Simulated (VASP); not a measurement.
Here is a VASP 6.6.1 calculation.

The input INCAR:

```
SYSTEM = CdO2
ALGO     = Normal         ! electronic algorithm
EDIFF    = 1E-6           ! SCF threshold, eV
ENCUT    = 500            ! plane-wave cutoff, eV
GGA      = PE             ! functional
ISIF     = 2              ! what is computed and relaxed
ISMEAR   = 0              ! smearing method
LASPH    = .True.         ! aspherical terms in the spheres
LCHARG   = .False.        ! write CHGCAR
LREAL    = .False.        ! projectors in reciprocal space
LWAVE    = .False.        ! write WAVECAR
NELM     = 80             ! most SCF steps
PREC     = Accurate       ! precision mode
SIGMA    = 0.02           ! smearing width, eV
```

Contents of KPOINTS:

```
k-points
0
Gamma
  5 5 4
  0 0 0
```

POSCAR

```
CdO2
1.0
    3.4762295762      0.0000000000      0.0000000000
   -1.7381147881      3.0105031223      0.0000000000
    0.0000000000      0.0000000000      4.1480760000
Cd O
1 2
Direct
    0.0000000000      0.0000000000      0.0000000000
    0.3333333333      0.6666666667      0.2442190000
    0.6666666667      0.3333333333      0.7557810000
```

Potentials or basis: VASP PAW PBE potentials, release 64 (Cd_GW, O_GW).

Command:

```console
$ cat potpaw_PBE.64/Cd_GW/POTCAR potpaw_PBE.64/O_GW/POTCAR > POTCAR
$ mpirun -np 1 vasp_std > vasp.out
```

Question: What does it give for the pressure?

Answer: -6.0 GPa.

Question: Estimate the band gap on the k mesh.

Answer: None (metal or under the smearing width).

Forces on the atoms (eV/Å):
```
Cd   0.000  0.000  0.000
O    0.000  0.000 -0.016
O    0.000  0.000  0.016
```

Caveat: the k mesh is coarse (spacing up to 0.42 Å⁻¹), so the values aren't converged; the cutoff is under 1.25 times the usual one of these potentials, so pressure, stress and relaxed cells hold a basis-set (Pulay) error.

The PBE single point behind this (3 atoms in its input) took 27 s (wall time) on one MPI rank of Intel Xeon Platinum 8175M (Skylake/Cascade Lake). The host was shared, so the time is rough.
